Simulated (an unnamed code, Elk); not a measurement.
# GaIr: Fourier components of the all-electron density

```
CELL_PARAMETERS angstrom
3.02850 0.00000 0.00000
0.00000 3.02850 0.00000
0.00000 0.00000 3.02850
ATOMIC_POSITIONS crystal
Ga 0.00000 0.00000 0.00000
Ir 0.50000 0.50000 0.50000
```

Atoms are numbered in the order listed.

The cell is the one relaxed in the Materials Project (mp-11388), not relaxed further here; entries there can be hypothetical.

Spin–orbit coupling is left out, though it moves levels of the heavy atoms by tenths of an eV or more.

Computed with DFT, PBE, all-electron APW+lo, Dirac cores, scalar-relativistic bands (Elk 11.2.3 with local patches).

The runs use a Γ-centred 11×11×11 k mesh, Fermi–Dirac smearing of 0.0816 eV, R·Kmax = 8 on the mean sphere radius, lmax = 10, no spin polarisation; the unnamed code's LAPW agrees with Elk's plain run of this crystal in finding no gap (where the two part, Elk's levels and gaps are left out).

|F| is in electrons for the cell listed above (2 atoms), for atoms at rest (no thermal factor, no anomalous dispersion); h k l refer to that cell's reciprocal vectors, one member of each set of equal d and |F|.

```tsv
h k l	count	d (Å)	sin θ/λ (1/Å)	F modulus (e)
1 0 0	6	3.0285	0.165	41.81
0 1 -1	12	2.1415	0.233	86.08
1 1 -1	8	1.7485	0.286	36.83
2 0 0	6	1.5143	0.330	75.94
1 0 2	24	1.3544	0.369	?
1 1 2	24	1.2364	0.404	69.10
0 2 -2	12	1.0707	0.467	?
1 2 -2	24	1.0095	0.495	30.44
0 3 0	6	1.0095	0.495	30.31
3 0 -1	24	0.9577	0.522	59.36
3 1 1	24	0.9131	0.548	?
2 -2 2	8	0.8743	0.572	55.88
2 3 0	24	0.8400	0.595	28.05
1 -2 -3	48	0.8094	0.618	52.83
0 4 0	6	0.7571	0.660	50.15
2 -2 -3	24	0.7345	0.681	26.20
4 0 1	24	0.7345	0.681	26.13
4 1 -1	24	0.7138	0.700	47.91
3 3 0	12	0.7138	0.700	47.94
3 3 1	24	0.6948	0.720	25.36
```

Fill in the row 1 0 2.

|F| = 33.96 e.

Fill in the row 3 1 1.

|F| = 29.12 e.

Fill in the row 0 2 -2.

|F| = 63.75 e.

What is F(000)?

The number of electrons in the cell, 108.

Wall-clock times with 2 atoms in the input: unnamed code, 21 s on one thread (processor not recorded). The unnamed code was a development build.
